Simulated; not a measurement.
# How much do the gradients of MgB2H8 depend on the method?

Cell: a Materials Project structure (computed, not necessarily an observed phase), taken as it stands.

```cif
data_MgB2H8
_symmetry_space_group_name_H-M 'I-4m2'
_symmetry_Int_Tables_number 119
_cell_length_a 8.3362
_cell_length_b 8.3362
_cell_length_c 8.7604
_cell_angle_alpha 90.000
_cell_angle_beta 90.000
_cell_angle_gamma 90.000
loop_
_atom_site_label
_atom_site_type_symbol
_atom_site_symmetry_multiplicity
_atom_site_Wyckoff_symbol
_atom_site_fract_x
_atom_site_fract_y
_atom_site_fract_z
Mg1 Mg 2 c 0.0000 0.5000 0.2500
Mg2 Mg 2 a 0.0000 0.0000 0.0000
B B 8 i 0.0000 0.2235 0.1689
H7 H 8 i 0.5000 0.2440 0.8056
H11 H 16 j 0.1245 0.8511 0.1463
H19 H 8 i 0.0000 0.6617 0.0808
```

One atom of each set is listed; the run and its k-mesh use a cell of 22 atoms with edges of 7.34, 7.34, 7.34 Å.

First run. Level of theory: DFT, PBE, plane waves and PAW, scalar-relativistic, 420 eV cutoff, Γ-centred 5×5×5 k-points, Fermi–Dirac smearing 0.02 eV.

| site | V_zz (10²¹ V/m²) | η |
| --- | --- | --- |
| Mg1 | 1.30 | 0.00 |
| Mg2 | -0.86 | 0.00 |
| B | 0.32 | 0.47 |
| H7 | 1.67 | 0.22 |
| H11 | 1.68 | 0.20 |
| H19 | 1.67 | 0.26 |

Second run. The same atoms and settings, except that the functional is r2SCAN and the cutoff is 500 eV.

Problem. What does the second run give?

Solution. 

```csv
site,V_zz,η,change of V_zz
Mg1,1.27,0.00,-0.03
Mg2,-0.87,0.00,-0.01
B,0.30,0.40,-0.02
H7,1.67,0.22,0.00
H11,1.67,0.21,-0.01
H19,1.67,0.26,0.00
```

The largest change of V_zz is on Mg1, from 1.30 to 1.27. In per cent, |V_zz| changes by -2 to +2 on Mg, 0 on H (all sites that start above 0.5).

The lattice is static: at room temperature BH₄ may turn and average the couplings of its hydrogen.
For the second run: The largest force is 0.3 eV/Å, so the atoms aren't at the calculated equilibrium and relaxing them would move these values.

Timing: of two timed runs behind this (inputs of 22 atoms), the shorter took 49 s of wall time and the longer 2 min, on one thread of Arm Neoverse N1. Launch command: `dft run input.yaml --threads 1 --pin off --max-ram 2560MiB --backend cpu --events-out ev --progress --plain --runs-dir out`. The hosts were shared with other jobs. The program was a development build.
